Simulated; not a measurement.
YbC2:

```
Yb C
1.0
    -1.90792    1.90792    3.21379
     1.90792   -1.90792    3.21379
     1.90792    1.90792   -3.21379
Yb C
1 2
Direct
  0.00000 0.00000 0.00000
  0.40192 0.40192 0.00000
  0.59808 0.59808 0.00000
```

The cell comes from a database or a generator and needn't be the stable form of this composition.

```yaml
Program: an electronic-structure code
Task: relaxation of cell and atoms
Functional: PBE
Potentials_or_basis: built-in PAW
Cutoff: "420 eV (not typed: the program's choice for these potentials)"
k_mesh: 7 × 7 × 7
Occupations: fermi-dirac, width 0.05 eV
Spin: collinear spin, ferromagnetic start
Starting_moments: "[1.0, 0.0, 0.0] μB"
```

At the start: volume 15.60 Å³/atom.

Task: How do energy, volume and symmetry change on relaxing?

Result: It ends after 8 steps and the volume is 14.20 Å³/atom (-8.9 %); space group I4/mmm (No. 139, to 0.05 Å); moment 0.13 μB per cell.

The path:
```csv
step,energy change (eV),largest force (eV/Å),volume (Å³)
1,0.0000,1.5169,46.79
2,-0.0954,0.5001,41.91
3,-0.1060,0.1612,42.85
4,-0.1068,0.0318,42.74
5,-0.1068,0.0011,42.72
6,-0.1029,0.0029,42.72
7,-0.1031,0.0005,42.61
8,-0.1029,0.0006,42.61
```

Final structure:
```yaml
crystal:
  lattice:
    - [-1.85327, 1.85327, 3.10183]
    - [1.85327, -1.85327, 3.10183]
    - [1.85327, 1.85327, -3.10183]
  atoms:
    - { symbol: Yb, position: [0.00000, 0.00000, 0.00000] }
    - { symbol: C, position: [0.39676, 0.39676, 0.00000] }
    - { symbol: C, position: [0.60324, 0.60324, 0.00000] }
```

Caveat: the plane-wave basis is chosen anew once the cell has moved, so the energies of steps on either side of that aren't comparable; without U or exact exchange the f levels are misplaced, which can close gaps and shift moments and volumes; the starting moments weren't kept.

Timing: the PBE cell relaxation behind this (3 atoms in its input) needed 29 s on 2 threads of Arm Neoverse V2, with a peak memory of 0.38 GiB. Command: `dft run input.yaml --threads 2 --pin off --max-ram 5632MiB --backend cpu --events-out ev --progress --plain --runs-dir out`. The host was shared, and the program was a development build.
